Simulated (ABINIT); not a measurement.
# Sn (Fd-3m) in ABINIT: settings compared

One crystal, Sn, is run at these levels: OLYP, PBE; tasks: equation of state.

Program: ABINIT 10.8.3 (patched build). These are calculated values, not measurements. Logs are shortened: lines on timing, memory, paths and dates and some standing lists are left out, and cuts for length are marked. The log counts tension as positive stress, the text compression.

**1. Starting point**

The structure is cubic, space group Fd-3m (No. 227). Conventional cell: a = 6.467 Å, b = 6.467 Å, c = 6.467 Å, α = 90.00°, β = 90.00°, γ = 90.00°. Sn (site symmetry -43m) has 4 Sn at 2.80 Å as nearest neighbours.

This isn't the form of Sn at room conditions, which is tetragonal (white tin).

**2. Equation of state, OLYP**

run.abi reads:

```
ndtset 7
getwfk -1
scalecart1 3*0.9795861087
scalecart2 3*0.9864848297
scalecart3 3*0.9932883884
scalecart4 3*1.0000000000
scalecart5 3*1.0066227096
scalecart6 3*1.0131594038
scalecart7 3*1.0196128224

pp_dirpath "./"
pseudos "Sn.GGA_PBE-JTH_sp.xml"

acell 4.5726372396 4.5726372396 4.5726372396 Angstrom
rprim
     0.0000000000     0.7071067812     0.7071067812
     0.7071067812     0.0000000000     0.7071067812
     0.7071067812     0.7071067812     0.0000000000
ntypat 1
znucl 50
natom 2
typat 1 1
xred
     0.7500000000     0.7500000000     0.7500000000
     0.5000000000     0.5000000000     0.5000000000

ecut 15.0
pawecutdg 30.0

kptopt 1
ngkpt 7 7 7
nshiftk 1
shiftk 0.0 0.0 0.0

ixc -110131

nband 8
occopt 3
tsmear 0.00183747

nstep 100
tolvrs 1.0e-9

iomode 3
prtwf 1
prtden 0
prteig 0
prtebands 0
enunit 1
```

Potentials or basis: JTH PAW PBE v2.0 sp.

On the command line:

```
$ abinit run.abi > log 2>&1
```

run.abo:

```text
.Version 10.8.3 of ABINIT
 DATASET    1 : space group Fd -3 m (#227); Bravais cF (face-center cubic)
================================================================================
 Values of the parameters that define the memory need for DATASET  1.
     intxc =       0    ionmov =       0      iscf =      17    lmnmax =      13
     lnmax =       5     mgfft =      30  mpssoang =       3    mqgrid =    3001
     natom =       2  nloc_mem =       2    nspden =       1   nspinor =       1
    nsppol =       1      nsym =      48    n1xccc =       1    ntypat =       1
    occopt =       3   xclevel =       2
       mpw =        1209          nfft =       27000          nkpt =          20
 PAW method is used; the additional fine FFT grid is defined by:
   mgfftf=        45    nfftf =     91125
================================================================================
================================================================================
[... 71 lines left out ...]
 DATASET    7 : space group Fd -3 m (#227); Bravais cF (face-center cubic)
================================================================================
 Values of the parameters that define the memory need for DATASET  7.
     intxc =       0    ionmov =       0      iscf =      17    lmnmax =      13
     lnmax =       5     mgfft =      32  mpssoang =       3    mqgrid =    3001
     natom =       2  nloc_mem =       2    nspden =       1   nspinor =       1
    nsppol =       1      nsym =      48    n1xccc =       1    ntypat =       1
    occopt =       3   xclevel =       2
       mpw =        1356          nfft =       32768          nkpt =          20
 PAW method is used; the additional fine FFT grid is defined by:
   mgfftf=        45    nfftf =     91125
================================================================================
================================================================================

--------------------------------------------------------------------------------
------------- Echo of variables that govern the present computation ------------
--------------------------------------------------------------------------------
 -outvars: echo values of preprocessed input variables --------
            acell      8.6410320560E+00  8.6410320560E+00  8.6410320560E+00 Bohr
              amu      1.18710000E+02
             ecut      1.50000000E+01 Hartree
           enunit           1
           getwfk          -1
              ixc     -110131
           jdtset        1    2    3    4    5    6    7
         kptrlatt        7    0    0      0    7    0      0    0    7
          kptrlen1     5.92524448E+01
          kptrlen2     5.96697293E+01
          kptrlen3     6.00812576E+01
          kptrlen4     6.04872244E+01
          kptrlen5     6.08878137E+01
          kptrlen6     6.12832002E+01
          kptrlen7     6.16735496E+01
            natom           2
            nband           8
           ndtset           7
            ngfft1         30      30      30
            ngfft2         30      30      30
            ngfft3         30      30      30
            ngfft4         32      32      32
            ngfft5         32      32      32
            ngfft6         32      32      32
            ngfft7         32      32      32
          ngfftdg          45      45      45
             nkpt          20
            nstep         100
             nsym          48
           ntypat           1
           occopt           3
        pawecutdg      3.00000000E+01 Hartree
         pawxcdev           0
           prtden           0
        prtebands           0
           prteig           0
            rprim1     0.0000000000E+00  6.9267198023E-01  6.9267198023E-01
                       6.9267198023E-01  0.0000000000E+00  6.9267198023E-01
                       6.9267198023E-01  6.9267198023E-01  0.0000000000E+00
            rprim2     0.0000000000E+00  6.9755011263E-01  6.9755011263E-01
                       6.9755011263E-01  0.0000000000E+00  6.9755011263E-01
                       6.9755011263E-01  6.9755011263E-01  0.0000000000E+00
            rprim3     0.0000000000E+00  7.0236095512E-01  7.0236095512E-01
                       7.0236095512E-01  0.0000000000E+00  7.0236095512E-01
                       7.0236095512E-01  7.0236095512E-01  0.0000000000E+00
            rprim4     0.0000000000E+00  7.0710678120E-01  7.0710678120E-01
                       7.0710678120E-01  0.0000000000E+00  7.0710678120E-01
                       7.0710678120E-01  7.0710678120E-01  0.0000000000E+00
            rprim5     0.0000000000E+00  7.1178974407E-01  7.1178974407E-01
                       7.1178974407E-01  0.0000000000E+00  7.1178974407E-01
                       7.1178974407E-01  7.1178974407E-01  0.0000000000E+00
            rprim6     0.0000000000E+00  7.1641188486E-01  7.1641188486E-01
                       7.1641188486E-01  0.0000000000E+00  7.1641188486E-01
                       7.1641188486E-01  7.1641188486E-01  0.0000000000E+00
            rprim7     0.0000000000E+00  7.2097514092E-01  7.2097514092E-01
                       7.2097514092E-01  0.0000000000E+00  7.2097514092E-01
                       7.2097514092E-01  7.2097514092E-01  0.0000000000E+00
          spgroup         227
           tolvrs      1.00000000E-09
           tsmear      1.83747000E-03 Hartree
            typat      1  1
           useylm           1
           xangst1     4.7510065374E+00  4.7510065374E+00  4.7510065374E+00
                       3.1673376916E+00  3.1673376916E+00  3.1673376916E+00
           xangst2     4.7844654323E+00  4.7844654323E+00  4.7844654323E+00
                       3.1896436215E+00  3.1896436215E+00  3.1896436215E+00
           xangst3     4.8174627886E+00  4.8174627886E+00  4.8174627886E+00
                       3.2116418590E+00  3.2116418590E+00  3.2116418590E+00
           xangst4     4.8500142001E+00  4.8500142001E+00  4.8500142001E+00
                       3.2333428001E+00  3.2333428001E+00  3.2333428001E+00
           xangst5     4.8821344357E+00  4.8821344357E+00  4.8821344357E+00
                       3.2547562905E+00  3.2547562905E+00  3.2547562905E+00
           xangst6     4.9138374954E+00  4.9138374954E+00  4.9138374954E+00
                       3.2758916636E+00  3.2758916636E+00  3.2758916636E+00
           xangst7     4.9451366673E+00  4.9451366673E+00  4.9451366673E+00
                       3.2967577782E+00  3.2967577782E+00  3.2967577782E+00
            xcart1     8.9781011782E+00  8.9781011782E+00  8.9781011782E+00
                       5.9854007854E+00  5.9854007854E+00  5.9854007854E+00
            xcart2     9.0413293258E+00  9.0413293258E+00  9.0413293258E+00
                       6.0275528839E+00  6.0275528839E+00  6.0275528839E+00
            xcart3     9.1036852921E+00  9.1036852921E+00  9.1036852921E+00
                       6.0691235281E+00  6.0691235281E+00  6.0691235281E+00
            xcart4     9.1651985450E+00  9.1651985450E+00  9.1651985450E+00
                       6.1101323633E+00  6.1101323633E+00  6.1101323633E+00
            xcart5     9.2258969934E+00  9.2258969934E+00  9.2258969934E+00
                       6.1505979956E+00  6.1505979956E+00  6.1505979956E+00
            xcart6     9.2858070936E+00  9.2858070936E+00  9.2858070936E+00
                       6.1905380624E+00  6.1905380624E+00  6.1905380624E+00
            xcart7     9.3449539563E+00  9.3449539563E+00  9.3449539563E+00
                       6.2299693042E+00  6.2299693042E+00  6.2299693042E+00
             xred      7.5000000000E-01  7.5000000000E-01  7.5000000000E-01
                       5.0000000000E-01  5.0000000000E-01  5.0000000000E-01
            znucl       50.00000

================================================================================

 chkinp: Checking input parameters for consistency, jdtset=   1.

 chkinp: Checking input parameters for consistency, jdtset=   2.
[... 36 lines left out ...]
 getcut: wavevector=  0.0000  0.0000  0.0000  ngfft=  45  45  45
         ecut(hartree)=     30.000   => boxcut(ratio)=   2.10823

--- Pseudopotential description ------------------------------------------------
- pspini: atom type   1  psp file is ./Sn.GGA_PBE-JTH_sp.xml
 Pseudopotential format is: paw10
 basis_size (lnmax)=  5 (lmn_size= 13), orbitals=   0   0   1   1   2
 Spheres core radius: rc_sph= 2.70161971
 Shapefunction is SIN type: shapef(r)=[sin(pi*r/rshp)/(pi*r/rshp)]**2
 Radius for shape functions =  2.11181860
 Compensation charge density is not taken into account in XC energy/potential

   4.48631828E+02                                ecore*ucvol(ha*bohr**3)
--------------------------------------------------------------------------------

================================================================================

--- !BeginCycle
iteration_state: {dtset: 1, }
solver: {iscf: 17, nstep: 100, nline: 4, wfoptalg: 10, }
tolerances: {tolvrs: 1.00E-09, }
...
[... 1175 lines left out ...]
-Cartesian components of stress tensor (GPa)         [Pressure=  1.6423E+00 GPa]
- sigma(1 1)= -1.64229936E+00  sigma(3 2)=  0.00000000E+00
- sigma(2 2)= -1.64229936E+00  sigma(3 1)=  0.00000000E+00
- sigma(3 3)= -1.64229936E+00  sigma(2 1)=  0.00000000E+00

== END DATASET(S) ==============================================================
================================================================================

 -outvars: echo values of variables after computation  --------
            acell      8.6410320560E+00  8.6410320560E+00  8.6410320560E+00 Bohr
           etotal1    -7.0777199645E+00
           etotal2    -7.0799810259E+00
           etotal3    -7.0818416142E+00
           etotal4    -7.0833421952E+00
           etotal5    -7.0845191929E+00
           etotal6    -7.0854111584E+00
           etotal7    -7.0860425423E+00
            fcart1    -0.0000000000E+00 -0.0000000000E+00 -0.0000000000E+00
                      -0.0000000000E+00 -0.0000000000E+00 -0.0000000000E+00
            fcart2    -8.9344557402E-29  8.9344557402E-29  8.9344557402E-29
                       8.9344557402E-29 -8.9344557402E-29 -8.9344557402E-29
            fcart3     1.0647910700E-27 -1.7746517834E-28 -3.5493035667E-28
                      -1.0647910700E-27  1.7746517834E-28  3.5493035667E-28
            fcart4    -4.4068525247E-29 -1.3220557574E-28  1.3220557574E-28
                       4.4068525247E-29  1.3220557574E-28 -1.3220557574E-28
            fcart5    -5.4723240429E-29  3.2833944257E-29  5.4723240429E-29
                       5.4723240429E-29 -3.2833944257E-29 -5.4723240429E-29
[... 38 lines left out ...]
                       0.0000000000E+00  0.0000000000E+00  0.0000000000E+00
           xangst1     4.7510065374E+00  4.7510065374E+00  4.7510065374E+00
                       3.1673376916E+00  3.1673376916E+00  3.1673376916E+00
           xangst2     4.7844654323E+00  4.7844654323E+00  4.7844654323E+00
                       3.1896436215E+00  3.1896436215E+00  3.1896436215E+00
           xangst3     4.8174627886E+00  4.8174627886E+00  4.8174627886E+00
                       3.2116418590E+00  3.2116418590E+00  3.2116418590E+00
           xangst4     4.8500142001E+00  4.8500142001E+00  4.8500142001E+00
                       3.2333428001E+00  3.2333428001E+00  3.2333428001E+00
           xangst5     4.8821344357E+00  4.8821344357E+00  4.8821344357E+00
                       3.2547562905E+00  3.2547562905E+00  3.2547562905E+00
           xangst6     4.9138374954E+00  4.9138374954E+00  4.9138374954E+00
                       3.2758916636E+00  3.2758916636E+00  3.2758916636E+00
           xangst7     4.9451366673E+00  4.9451366673E+00  4.9451366673E+00
                       3.2967577782E+00  3.2967577782E+00  3.2967577782E+00
             xred      7.5000000000E-01  7.5000000000E-01  7.5000000000E-01
                       5.0000000000E-01  5.0000000000E-01  5.0000000000E-01
 Calculation completed.
```

It took 51 s on 1 thread of Arm Neoverse V1, shared host; peak memory 0.15 GiB.

Results:

```
Equilibrium volume : 37.54 Å³/atom (rough: see the caveat)
Bulk modulus       : 31 GPa (rough)
```

Energy against volume, from the lowest point:
```
volume (Å³/atom)  energy (meV/atom)
          31.775             113.23
          32.451              82.47
          33.127              57.16
          33.803              36.74
          34.479              20.73
          35.155               8.59
          35.831               0.00
```

Caveat: the cutoff is too short for stress, so the log's stress isn't used; pressures at fixed basis lie under the slope of the energies; the minimum lies near or beyond the end of the volumes run; the PAW data sets were made with another functional, which shifts forces and pressure a little; this set keeps more shells in the core, which shifts pressures and gaps; the atomic spheres overlap.

**3. Equation of state, PBE**

run.abi reads:

```
# Datasets: one volume each
ndtset 7
getwfk -1
scalecart1 3*0.9795861087
scalecart2 3*0.9864848297
scalecart3 3*0.9932883884
scalecart4 3*1.0000000000
scalecart5 3*1.0066227096
scalecart6 3*1.0131594038
scalecart7 3*1.0196128224

# Pseudopotentials
pp_dirpath "./"
pseudos "Sn.GGA_PBE-JTH.xml"

# Structure
acell 3*1.0
rprim
     0.0000000000     6.1101323590     6.1101323590
     6.1101323590     0.0000000000     6.1101323590
     6.1101323590     6.1101323590     0.0000000000
ntypat 1
znucl 50
natom 2
typat 1 1
xred
     0.7500000000     0.7500000000     0.7500000000
     0.5000000000     0.5000000000     0.5000000000

# Plane-wave basis
ecut 15.0
pawecutdg 30.0

# k points
kptopt 1
ngkpt 7 7 7
nshiftk 1
shiftk 0.0 0.0 0.0

# Exchange and correlation
ixc 11

# Bands and occupations
nband 18
occopt 3
tsmear 0.05 eV

# SCF cycle
nstep 100
tolvrs 1.0e-9

# Output
iomode 3
prtwf 1
prtden 0
prteig 0
prtebands 0
```

Potentials or basis: JTH PAW PBE v2.0.

On the command line:

```
$ abinit run.abi > log 2>&1
```

run.abo:

```text
.Version 10.8.3 of ABINIT
 DATASET    1 : space group Fd -3 m (#227); Bravais cF (face-center cubic)
================================================================================
 Values of the parameters that define the memory need for DATASET  1.
     intxc =       0    ionmov =       0      iscf =      17    lmnmax =      18
     lnmax =       6     mgfft =      30  mpssoang =       3    mqgrid =    3001
     natom =       2  nloc_mem =       2    nspden =       1   nspinor =       1
    nsppol =       1      nsym =      48    n1xccc =       1    ntypat =       1
    occopt =       3   xclevel =       2
       mpw =        1209          nfft =       27000          nkpt =          20
 PAW method is used; the additional fine FFT grid is defined by:
   mgfftf=        45    nfftf =     91125
================================================================================
================================================================================
[... 71 lines left out ...]
 DATASET    7 : space group Fd -3 m (#227); Bravais cF (face-center cubic)
================================================================================
 Values of the parameters that define the memory need for DATASET  7.
     intxc =       0    ionmov =       0      iscf =      17    lmnmax =      18
     lnmax =       6     mgfft =      32  mpssoang =       3    mqgrid =    3001
     natom =       2  nloc_mem =       2    nspden =       1   nspinor =       1
    nsppol =       1      nsym =      48    n1xccc =       1    ntypat =       1
    occopt =       3   xclevel =       2
       mpw =        1356          nfft =       32768          nkpt =          20
 PAW method is used; the additional fine FFT grid is defined by:
   mgfftf=        45    nfftf =     91125
================================================================================
================================================================================

--------------------------------------------------------------------------------
------------- Echo of variables that govern the present computation ------------
--------------------------------------------------------------------------------
 -outvars: echo values of preprocessed input variables --------
            acell      1.0000000000E+00  1.0000000000E+00  1.0000000000E+00 Bohr
              amu      1.18710000E+02
             ecut      1.50000000E+01 Hartree
           getwfk          -1
              ixc          11
           jdtset        1    2    3    4    5    6    7
[... 144 lines left out ...]
   1.44039359E+03                                ecore*ucvol(ha*bohr**3)
--------------------------------------------------------------------------------

================================================================================

--- !BeginCycle
iteration_state: {dtset: 1, }
solver: {iscf: 17, nstep: 100, nline: 4, wfoptalg: 10, }
tolerances: {tolvrs: 1.00E-09, }
...
[... 1246 lines left out ...]
-Cartesian components of stress tensor (GPa)         [Pressure=  9.8343E-01 GPa]
- sigma(1 1)= -9.83434976E-01  sigma(3 2)=  0.00000000E+00
- sigma(2 2)= -9.83434976E-01  sigma(3 1)=  0.00000000E+00
- sigma(3 3)= -9.83434976E-01  sigma(2 1)=  0.00000000E+00

== END DATASET(S) ==============================================================
================================================================================

 -outvars: echo values of variables after computation  --------
            acell      1.0000000000E+00  1.0000000000E+00  1.0000000000E+00 Bohr
           etotal1    -1.3941610597E+02
           etotal2    -1.3941825664E+02
           etotal3    -1.3942000304E+02
           etotal4    -1.3942138388E+02
           etotal5    -1.3942243631E+02
           etotal6    -1.3942318987E+02
           etotal7    -1.3942367115E+02
            fcart1    -0.0000000000E+00 -0.0000000000E+00 -0.0000000000E+00
                      -0.0000000000E+00 -0.0000000000E+00 -0.0000000000E+00
            fcart2     5.3048330995E-29 -3.0712191629E-29  8.3760522624E-30
                      -5.3048330995E-29  3.0712191629E-29 -8.3760522624E-30
            fcart3    -1.1091573654E-28  2.2183147308E-29  6.6549441924E-29
                       1.1091573654E-28 -2.2183147308E-29 -6.6549441924E-29
            fcart4    -1.8729123243E-28  1.1017131320E-29  7.7119919237E-29
                       1.8729123243E-28 -1.1017131320E-29 -7.7119919237E-29
            fcart5    -0.0000000000E+00 -0.0000000000E+00 -0.0000000000E+00
                      -0.0000000000E+00 -0.0000000000E+00 -0.0000000000E+00
[... 38 lines left out ...]
                       0.0000000000E+00  0.0000000000E+00  0.0000000000E+00
           xangst1     4.7510065341E+00  4.7510065341E+00  4.7510065341E+00
                       3.1673376894E+00  3.1673376894E+00  3.1673376894E+00
           xangst2     4.7844654289E+00  4.7844654289E+00  4.7844654289E+00
                       3.1896436192E+00  3.1896436192E+00  3.1896436192E+00
           xangst3     4.8174627851E+00  4.8174627851E+00  4.8174627851E+00
                       3.2116418568E+00  3.2116418568E+00  3.2116418568E+00
           xangst4     4.8500141967E+00  4.8500141967E+00  4.8500141967E+00
                       3.2333427978E+00  3.2333427978E+00  3.2333427978E+00
           xangst5     4.8821344323E+00  4.8821344323E+00  4.8821344323E+00
                       3.2547562882E+00  3.2547562882E+00  3.2547562882E+00
           xangst6     4.9138374919E+00  4.9138374919E+00  4.9138374919E+00
                       3.2758916613E+00  3.2758916613E+00  3.2758916613E+00
           xangst7     4.9451366638E+00  4.9451366638E+00  4.9451366638E+00
                       3.2967577758E+00  3.2967577758E+00  3.2967577758E+00
             xred      7.5000000000E-01  7.5000000000E-01  7.5000000000E-01
                       5.0000000000E-01  5.0000000000E-01  5.0000000000E-01
 Calculation completed.
```

Wall time 100 s (1 thread of Arm Neoverse V1, shared host); peak memory 0.14 GiB.

What came out:

| Item | Value |
| --- | --- |
| Equilibrium volume | 36.89 Å³/atom (rough: see the caveat) |
| Bulk modulus | 37 GPa (rough) |

Energy against volume, from the lowest point:
```
volume (Å³/atom)  energy (meV/atom)
          31.775             102.93
          32.451              73.67
          33.127              49.91
          33.803              31.12
          34.479              16.80
          35.155               6.55
          35.831               0.00
```

Caveat: the cutoff is too short for stress, so the log's stress isn't used; pressures at fixed basis lie under the slope of the energies; the minimum lies near or beyond the end of the volumes run.
